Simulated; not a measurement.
# NiO2 (P6_3/mmc): a series of runs

Runs on NiO2. Level: PBE. Tasks: single point.

Program: an electronic-structure code. These are calculated values, not measurements. Logs are shortened: lines on timing, memory, paths and dates and some standing lists are left out, and cuts for length are marked.

### Step 1. The structure

Symmetry: P6_3/mmc, No. 194, hexagonal system. Conventional cell: a = 2.912 Å, b = 2.912 Å, c = 10.555 Å, α = 90.00°, β = 90.00°, γ = 120.00°. Around Ni (site symmetry -3m) lie 6 O at 1.93 Å. Around O (site symmetry 3m) lie 3 Ni at 1.93 Å.

The cell comes from a database or a generator and needn't be the stable form of this composition.

### Step 2. Single point, PBE, collinear spin, program default start

Input file input.yaml:

```yaml
crystal:
  lattice:
    - [2.9121517351, 0.0, 0.0]
    - [-1.4560758676, 2.5219973823, 0.0]
    - [0.0, 0.0, 10.55527]
  atoms:
    - { symbol: Ni, position: [0.0, 0.0, 0.5] }
    - { symbol: Ni, position: [0.0, 0.0, 0.0] }
    - { symbol: O, position: [0.3333333333, 0.6666666667, 0.589079] }
    - { symbol: O, position: [0.3333333333, 0.6666666667, 0.910921] }
    - { symbol: O, position: [0.6666666667, 0.3333333333, 0.410921] }
    - { symbol: O, position: [0.6666666667, 0.3333333333, 0.089079] }
hamiltonian:
  xc: pbe
  pseudopotentials: { kind: paw }
magnetization:
  spin_polarized: true
  initial_magnetization: 0.0
  spin_locking: { lock_magnetization: hard }
kpoints:
  mp_grid: { grid: [9, 9, 2] }
scf:
  occupations: { method: fermi_dirac, width: 0.05 }
  lower_state_search: "off"
output:
  forces: true
  stress: true
  eigenvalues: true
```

Potentials or basis: built-in PAW.

Launch:

```sh
$ dft run input.yaml --threads 2 --pin off --max-ram 5632MiB --backend cpu --events-out ev --progress --plain --runs-dir out
```

Log:

```text
Warning: output.stress: scf.convergence.dr2_threshold = 1e-7 eV (the SCF's general default) is looser than the 6e-10 eV advised for a printed stress (1e-10 eV for each atom of the cell: 6). What an SCF threshold leaves in a stress goes as its square root, and in the free energy as the threshold itself, and one threshold admits the most on a small cell: of the crystals measured, under no hybrid functional and no lock of the moments, on runs that ended without the residual-converged pass, on stresses that held no estimate of that error, the worst erred by over 100 MPa in a component at 1e-7 eV an atom and by under 5 at 1e-10. Set scf.convergence.dr2_threshold to 6e-10 eV or tighter. The threshold is an SCF's pass mark: one that does not reach it within its budget of iterations ends unconverged, or closes short of it on a stop that the run arms, and scf.convergence.dr2_threshold's page says what that costs each kind of run
Warning: RAYON_NUM_THREADS=2 ignored (pool sized by the plan → 2); use --threads N
Engine: dft, x86_64-unknown-linux-gnu
Pseudopotentials: kind: paw
Pseudopotential: Ni, paw, valence charge 18, recommended cutoff 420 eV (normal), Ni.paw
Pseudopotential: O, paw, valence charge 6, recommended cutoff 420 eV (normal), O.paw
Functional definition: PBE
  parameter kappa = 0.804
  parameter beta = 0.06672455060314922
  exchange = pbe_x(kappa = kappa, mu = beta*pi^2/3)
  correlation = pbe_c(beta = beta)
Crystal: 6 atoms, lattice volume = 77.523 Å³
Basis set: ecut = 420 eV, 1523 PW (Γ), exchange–correlation on 40×40×144 points (8 copies of the dense FFT grid, shifted against one another)
Bands: 36, of which v1, the nominal top of the filled ones, is band 30 counted from 1 (29 counted from 0)
Symmetry: 24 space group operations
Space group: P63/mmc (ITA 194), of the structure as read, at distance tolerance 4.3e-5 Å
k-points: 24 of 162
Non-local potential: Ni, projectors of the file, l = 0: 3, l = 1: 2, l = 2: 3, l = 3: 1
Non-local potential: O, projectors of the file, l = 0: 2, l = 1: 2, l = 2: 1
PAW form: soft (Blöchl's): semilocal exchange-correlation on the pseudo side does not see the compensation charge
PAW one-centre angular grid: Ni, 590 points (default); XC on 64 Gauss nodes
PAW one-centre angular grid: O, 110 points (default); XC on 64 Gauss nodes
Initial density: superposition of atomic densities (chi_scale 0.1, normalization cell, long waves kept (reshape's long-wave potential 0.29 eV rms))
Initial wavefunctions: pseudopotential atomic-orbital guess
Functional: x = pbe(κ = 0.804, μ = 0.2195149727645171), c = pbe(β = 0.06672455060314922)
SCF iter   1: F=—  HF=-13953.625288 eV  |F-HF|=—  |Δ(HF+E_count)|=         —  Δρ=1.79e-1 (↑1.79e-1 ↓1.79e-1)  dr2=8.42e1  dr2_m=0.00e0  M=0.000 μB ∫|m|=0.000 μB  β_m=0.30  ethr=3.10e-3  ⟨swp⟩=6.5  Hψ=3273  notcnv=0
[... 13 lines left out ...]
SCF iter  12: F=-13943.331723 eV  HF=-13943.331723 eV  |F-HF|=8.13e-8  |Δ(HF+E_count)|=   2.09e-7  Δρ=6.26e-6 (↑6.26e-6 ↓6.26e-6)  dr2=9.53e-8  dr2_m=0.00e0  M=0.000 μB ∫|m|=0.000 μB  ethr=1.67e-10  ⟨swp⟩=6.7  Hψ=3496  notcnv=0
SCF 1 converged in 12 iterations: F = -13943.331723 eV  dr2 = 9.53e-8
SCF converged after 12 iterations
Stability checked in part: among states of this total moment the steps that led to this state did not find it unstable. No probe was made; neither looks for a lower state of another moment (fixed_total_moment; see scf.lower_state_search)
Magnetization: 0.0000 μB (30.0000 up, 30.0000 down)
Absolute magnetization: 0.0000 μB (∫|ρ↑−ρ↓|)
Spin contamination: 0.0000 ħ² per cell (⟨S²⟩ above its minimum at these occupations)
Per-site moments (μB) at R_I (Å): [(0.0, 0.7946329827693107), (0.0, 0.7946329827693105), (0.0, 0.7946329827693107), (0.0, 0.7946329827693105), (0.0, 0.7946329827693107), (0.0, 0.7946329827693106)]
Free energy (F): -13943.331723 eV
Harris-Foulkes:  -13943.331723 eV  (|F-HF|=8.13e-8)
Internal energy: -13943.331714 eV  (E = F + TS)
E sigma→0 (E₀):  -13943.331719 eV
Entropy (-TS):   -0.000009 eV (-0.002 meV/atom)
Fermi energy:    4.815495 (↑ 4.815495, ↓ 4.815495) eV
--- Per-component energies (eV) ---
  E_band       = -1164.049472
  E_kinetic    = 1238.102078
  E_local      = -14058.062531  (includes V_loc(G=0)·N_el)
  E_nonlocal   = 1445.533052
  E_hartree    = 5975.947373
  E_xc         = -458.886274
  E_vxc        = -587.405488  (∫ρ·V_xc dr)
  E_paw        = -3869.558590  (= ΣΔE_a)
  E_vpaw       = -1154.150639  (= ΣTr[D̂ρ^β])
  E_aug_tail   = 0.010118  (compensation charges beyond the density's cutoff)
  E_ewald      = -4216.416939
  E_smearing   = -0.000009  (= −TS)
  E_closure    = 0.000000  (closes the sum)
  Σ components = -13943.331723   (vs F -13943.331723, Δ=0.00e0)
--- Forces (eV/Å), atoms counted from 1 ---
  atom   1  Ni    -0.00000000     0.00000000     0.00000000
  atom   2  Ni    -0.00000000    -0.00000000     0.00000000
  atom   3  O     -0.00000000    -0.00000000    -0.59813835
  atom   4  O     -0.00000000    -0.00000000     0.59813835
  atom   5  O      0.00000000    -0.00000000     0.59813835
  atom   6  O      0.00000000    -0.00000000    -0.59813835
  max |Σ_I F_I| component: 1.85e-17 eV/Å
--- Stress (GPa, compression-positive) ---
      -12.413530      -0.000000      -0.000000
        0.000000     -12.413530       0.000000
       -0.000000       0.000000      -4.403123
  P = ⅓ Tr σ = -9.7434 GPa (-97.434 kbar)
--- Band table (eV; the first three rows and the last of 48) ---
  k-point 0 ↑: bands = ["-99.6189", "-99.6189", "-60.0691", "-60.0691", "-60.0691", "-60.0691", "-59.7364", "-59.7364", "-14.5509", "-14.5266", "-12.4868", "-12.4432", "-0.6510", "-0.6510", "-0.6476", "-0.6476", "-0.5657", "-0.3019", "2.4930", "2.4930", "2.4935", "2.4935", "2.9391", "3.3286", "3.3286", "3.3439", "3.3439", "3.5048", "4.1013", "4.2373", "6.3885", "6.3885", "6.4007", "6.4007", "11.1444", "12.9099"]
  k-point 1 ↑: bands = ["-99.6189", "-99.6189", "-60.0691", "-60.0691", "-60.0691", "-60.0691", "-59.7364", "-59.7364", "-14.5388", "-14.5388", "-12.4649", "-12.4649", "-0.6493", "-0.6493", "-0.6493", "-0.6493", "-0.4404", "-0.4404", "2.4932", "2.4932", "2.4932", "2.4932", "3.2071", "3.2071", "3.3365", "3.3365", "3.3365", "3.3365", "4.1883", "4.1883", "6.3946", "6.3946", "6.3946", "6.3946", "11.6810", "11.6810"]
  k-point 2 ↑: bands = ["-99.6186", "-99.6186", "-60.0726", "-60.0726", "-60.0699", "-60.0699", "-59.7359", "-59.7359", "-14.4168", "-14.3928", "-12.4961", "-12.4551", "-0.7271", "-0.6957", "-0.5604", "-0.5564", "-0.4228", "-0.1728", "2.0117", "2.0279", "2.2044", "2.2085", "3.1042", "3.1627", "3.2586", "3.5123", "3.5244", "3.7144", "4.1624", "4.3130", "6.0295", "6.0680", "6.3139", "6.3270", "11.6504", "13.2601"]
  k-point 23 ↓: bands = ["-99.6161", "-99.6161", "-60.0904", "-60.0904", "-60.0904", "-60.0904", "-59.7317", "-59.7317", "-12.8330", "-12.8330", "-12.8125", "-12.8125", "-0.6224", "-0.6224", "-0.6106", "-0.6106", "-0.2968", "-0.2968", "1.2721", "1.2721", "1.3812", "1.3812", "1.9195", "1.9195", "2.7513", "2.7513", "3.5926", "3.5926", "3.6612", "3.6612", "5.6835", "5.6835", "5.7249", "5.7249", "17.4009", "17.4009"]
```

Wall time 2.1 s (2 threads of Intel Xeon Platinum 8488C (Sapphire Rapids), shared host); peak memory 0.45 GiB.

What came out:

```yaml
Free_energy: -13943.3317 eV
Pressure: -9.7 GPa
Largest_force: 0.598 eV/Å
Net_moment: 0.00 μB per cell
Absolute_moment: 0.00 μB per cell
```

Forces on the atoms (eV/Å):
```
Ni   0.000  0.000  0.000
Ni   0.000  0.000  0.000
O    0.000  0.000 -0.598
O    0.000  0.000  0.598
O    0.000  0.000  0.598
O    0.000  0.000 -0.598
```

Caveat: the pressure holds a Pulay correction of +0.7 GPa for the finite cutoff; the total moment is fixed, so each spin has its own Fermi level; the thresholds are loose for stress.

### Step 3. Single point, PBE, collinear spin, ferromagnetic start

input.yaml: that of step 2 with these lines changed.

```diff
@@ -6,4 +6,4 @@
   atoms:
-    - { symbol: Ni, position: [0.0, 0.0, 0.5] }
-    - { symbol: Ni, position: [0.0, 0.0, 0.0] }
+    - { symbol: Ni, position: [0.0, 0.0, 0.5], spin: 0.25 }
+    - { symbol: Ni, position: [0.0, 0.0, 0.0], spin: 0.25 }
     - { symbol: O, position: [0.3333333333, 0.6666666667, 0.589079] }
@@ -17,3 +17,3 @@
   spin_polarized: true
-  initial_magnetization: 0.0
+  initial_magnetization: 0.5
   spin_locking: { lock_magnetization: hard }
```

Potentials or basis: built-in PAW.

Launch:

```sh
$ dft run input.yaml --threads 2 --pin off --max-ram 5632MiB --backend cpu --events-out ev --progress --plain --runs-dir out
```

Wall time 6.6 s (2 threads of Intel Xeon Platinum 8488C (Sapphire Rapids), shared host); peak memory 0.46 GiB.

The run converged. Its results:

```
Free energy     : -13943.0817 eV
Pressure        : -8.9 GPa
Largest force   : 0.607 eV/Å
Net moment      : 0.50 μB per cell
Absolute moment : 0.50 μB per cell
Site moments    : Ni +0.16; O +0.04 μB
```

Forces on the atoms (eV/Å):
```
Ni   0.000  0.000  0.000
Ni   0.000  0.000  0.000
O    0.000  0.000 -0.607
O    0.000  0.000  0.607
O    0.000  0.000  0.607
O    0.000  0.000 -0.607
```

Stress tensor (GPa, compression positive):
```
-11.03   0.00   0.00
  0.00 -11.03   0.00
  0.00   0.00  -4.78
```

Caveat: the pressure holds a Pulay correction of +0.7 GPa for the finite cutoff; the total moment is fixed, so each spin has its own Fermi level; the thresholds are loose for stress.

### Step 4. Single point, PBE, collinear spin, ferromagnetic start

input.yaml: that of step 3 with these lines changed.

```diff
@@ -6,4 +6,4 @@
   atoms:
-    - { symbol: Ni, position: [0.0, 0.0, 0.5], spin: 0.25 }
-    - { symbol: Ni, position: [0.0, 0.0, 0.0], spin: 0.25 }
+    - { symbol: Ni, position: [0.0, 0.0, 0.5], spin: 0.5 }
+    - { symbol: Ni, position: [0.0, 0.0, 0.0], spin: 0.5 }
     - { symbol: O, position: [0.3333333333, 0.6666666667, 0.589079] }
@@ -17,3 +17,3 @@
   spin_polarized: true
-  initial_magnetization: 0.5
+  initial_magnetization: 1.0
   spin_locking: { lock_magnetization: hard }
```

Launch:

```sh
$ dft run input.yaml --threads 2 --pin off --max-ram 5632MiB --backend cpu --events-out ev --progress --plain --runs-dir out
```

It took 5.3 s on 2 threads of Intel Xeon Platinum 8488C (Sapphire Rapids), shared host; peak memory 0.46 GiB.

Results (log left out):

| Property | Result |
| --- | --- |
| Free energy | -13942.8002 eV |
| Pressure | -8.0 GPa |
| Largest force | 0.607 eV/Å |
| Net moment | 1.00 μB per cell |
| Absolute moment | 1.01 μB per cell |
| Site moments | Ni +0.31; O +0.08 μB |

Forces in eV/Å, atoms in the order of the input:
```
Ni   0.000  0.000  0.000
Ni   0.000  0.000  0.000
O    0.000  0.000 -0.607
O    0.000  0.000  0.607
O    0.000  0.000  0.607
O    0.000  0.000 -0.607
```

Stress tensor (GPa, compression positive):
```
-9.50  0.00  0.00
 0.00 -9.50  0.00
 0.00  0.00 -4.93
```

Caveat: the pressure holds a Pulay correction of +0.7 GPa for the finite cutoff; the total moment is fixed, so each spin has its own Fermi level; the thresholds are loose for stress.

### Step 5. The runs side by side

| spin | fixed moment (μB) | pressure (GPa) | moment (μB) | largest force (eV/Å) |
| --- | --- | --- | --- | --- |
| collinear, program default start | 0.0 | -9.7 | 0.00 | 0.60 |
| collinear, ferromagnetic start | 0.5 | -8.9 | 0.50 | 0.61 |
| collinear, ferromagnetic start | 1.0 | -8.0 | 1.00 | 0.61 |

Alike in all rows: task single point; level PBE; potentials or basis built-in PAW; cell as given; k mesh 9 × 9 × 2; cutoff (eV) 420; smearing fermi-dirac 0.05 eV.

Caveats: the total moment is fixed, so each spin has its own Fermi level; the thresholds are loose for stress.

Total energies depend on the potentials used, so only differences within one code and one set of settings carry meaning.
